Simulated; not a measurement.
## Perturbing Bi2S3

Base: a COD entry whose atoms were relaxed with PBE, the cell held.

```yaml
crystal:
  lattice:
    - [11.34500, 0.00000, 0.00000]
    - [0.00000, 3.99400, 0.00000]
    - [0.00000, 0.00000, 11.19300]
  atoms:
    - { symbol: Bi, position: [0.48665, 0.25000, 0.32507] }
    - { symbol: Bi, position: [0.01335, 0.75000, 0.82507] }
    - { symbol: Bi, position: [0.98665, 0.25000, 0.17493] }
    - { symbol: Bi, position: [0.51335, 0.75000, 0.67493] }
    - { symbol: Bi, position: [0.33875, 0.75000, 0.03200] }
    - { symbol: Bi, position: [0.16125, 0.25000, 0.53200] }
    - { symbol: Bi, position: [0.83875, 0.75000, 0.46800] }
    - { symbol: Bi, position: [0.66125, 0.25000, 0.96800] }
    - { symbol: S, position: [0.28446, 0.25000, 0.19216] }
    - { symbol: S, position: [0.21554, 0.75000, 0.69216] }
    - { symbol: S, position: [0.78446, 0.25000, 0.30784] }
    - { symbol: S, position: [0.71554, 0.75000, 0.80784] }
    - { symbol: S, position: [0.54977, 0.75000, 0.12916] }
    - { symbol: S, position: [0.95023, 0.25000, 0.62916] }
    - { symbol: S, position: [0.04977, 0.75000, 0.37084] }
    - { symbol: S, position: [0.45023, 0.25000, 0.87084] }
    - { symbol: S, position: [0.37796, 0.75000, 0.44378] }
    - { symbol: S, position: [0.12204, 0.25000, 0.94378] }
    - { symbol: S, position: [0.87796, 0.75000, 0.05622] }
    - { symbol: S, position: [0.62204, 0.25000, 0.55622] }
```

Sites (sets of like atoms) are named by element and the number of their first atom in this list.

Computed with an electronic-structure code: DFT, PBE, plane waves and PAW, scalar-relativistic, 420 eV cutoff, Γ-centred 3×7×3 k-points, Fermi–Dirac smearing 0.02 eV.

Gradients in 10²¹ V/m², for some of the sites:

| site | atoms | V_zz base | η base | V_zz variant | η variant |
| --- | --- | --- | --- | --- | --- |
| Bi1 | 1 | 7.66 | 0.99 | -7.77 | 0.98 |
| Bi2 | 2 | 7.66 | 0.99 | 7.45 | 0.99 |
| Bi3 | 3 | 7.66 | 0.99 | -8.70 | 0.84 |
| Bi4 | 4 | 7.66 | 0.99 | -9.29 | 0.55 |
| Bi5 | 5 | -19.52 | 0.08 | -20.1 | 0.08 |
| Bi6 | 6 | -19.52 | 0.08 | -20.4 | 0.07 |
| Bi7 | 7 | -19.52 | 0.08 | -19.24 | 0.07 |
| Bi8 | 8 | -19.52 | 0.08 | -18.15 | 0.11 |
| S9 | 9 | -2.67 | 0.34 | -2.79 | 0.33 |
| S11 | 11 | -2.67 | 0.34 | -2.67 | 0.42 |
| S15 | 15 | 4.24 | 0.94 | -3.81 | 0.90 |
| S16 | 16 | 4.24 | 0.94 | -3.93 | 0.90 |
| S17 | 17 | -8.90 | 0.16 | -8.57 | 0.21 |
| S20 | 20 | -8.90 | 0.16 | -9.17 | 0.06 |

Problem. Which change was made?
A. volume scaled by 1.01, ions relaxed
B. z stretched by 2 %, ions relaxed
C. volume scaled by 0.96, ions relaxed
D. atom 20 (S) moved by 0.15 Å along (0.150, 0.000, 0.000) Å

Solution. D. It leaves 20 symmetry-distinct sites where the base has 5, which no other option does. The largest change of V_zz along a kept axis is on Bi8, from -19.52 to -18.15. The whole tensor moves most on Bi4, by 4.40 along its most changed direction. In per cent, |V_zz| changes by -7 to +4 on Bi, -4 to +4 on S (all sites that start above 0.5, bar those whose gradient vanishes or changes sign or whose main axis turns by over 40°). On Bi4, Bi3, Bi1, S16, S15 the largest principal value lies along another axis in the second run, so the two V_zz can't be compared directly. The table leaves out 6 of the 20 sites, with |V_zz| up to 8.93; their tensors move by 0.20 at most along any direction. The statements above cover all sites.

Spin–orbit coupling is left out, which by the program's warning shifts gradients at and beside heavy atoms such as Bi by some per cent, and by up to a factor of two.
For the variant: The atoms aren't relaxed after the move (largest force 0.8 eV/Å).

Cost: 5 timed runs behind this (inputs of 20 atoms) needed 2.5 to 4.9 min of wall time each (median 4.3 min), on 2 threads of Intel Xeon at 2.5 GHz (Skylake/Cascade Lake). Launch command: `dft run input.yaml --threads 2 --pin off --max-ram 5120MiB --backend cpu --events-out ev --progress --plain --runs-dir out`. The hosts were shared, so the times are rough. The program was a development build.
